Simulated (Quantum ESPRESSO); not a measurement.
K2S:

```
CELL_PARAMETERS angstrom
0.00000 3.70694 3.70694
3.70694 0.00000 3.70694
3.70694 3.70694 0.00000
ATOMIC_POSITIONS crystal
K 0.25000 0.25000 0.25000
K 0.75000 0.75000 0.75000
S 0.00000 0.00000 0.00000
```

The cell is a database's computed one.

Base run:

* Program: Quantum ESPRESSO 7.5
* Functional: AM05
* Potentials or basis: PseudoDojo 0.4.1 SR PBE standard
* Cutoff: 1007 eV
* Density cutoff: 4027 eV
* k mesh: 4 × 4 × 4, shifted
* Occupations: fermi-dirac, width 0.05 eV
* Spin: no spin polarisation

Its results: pressure 0.0 GPa; electronic dielectric tensor (diagonal) 3.08.

**Question.** After a change of settings the same cell gave: pressure 1.2 GPa; electronic dielectric tensor (diagonal) 3.05. Which change was it?
A. functional from AM05 to PBEsol; potentials or basis from PseudoDojo 0.4.1 SR PBE standard to PseudoDojo 0.4.1 SR PBEsol standard
B. functional from AM05 to BLYP
C. functional from AM05 to LDA; potentials or basis from PseudoDojo 0.4.1 SR PBE standard to PseudoDojo 0.4.1 SR LDA standard; cutoff from 1007 eV to 980 eV; density cutoff from 4027 eV to 3918 eV
D. functional from AM05 to WC

**Answer.** B.

BLYP binds less tightly than AM05, so the same cell stands under more pressure.

Caveats: the potentials were made for another functional, which shifts forces and pressure.

Timing: 6 timed runs behind this (inputs of 3 atoms) needed 3 to 6.2 min of wall time each (median 5.5 min), on one thread of Intel Xeon Platinum 8375C (Ice Lake). The hosts were shared, so the times are rough.
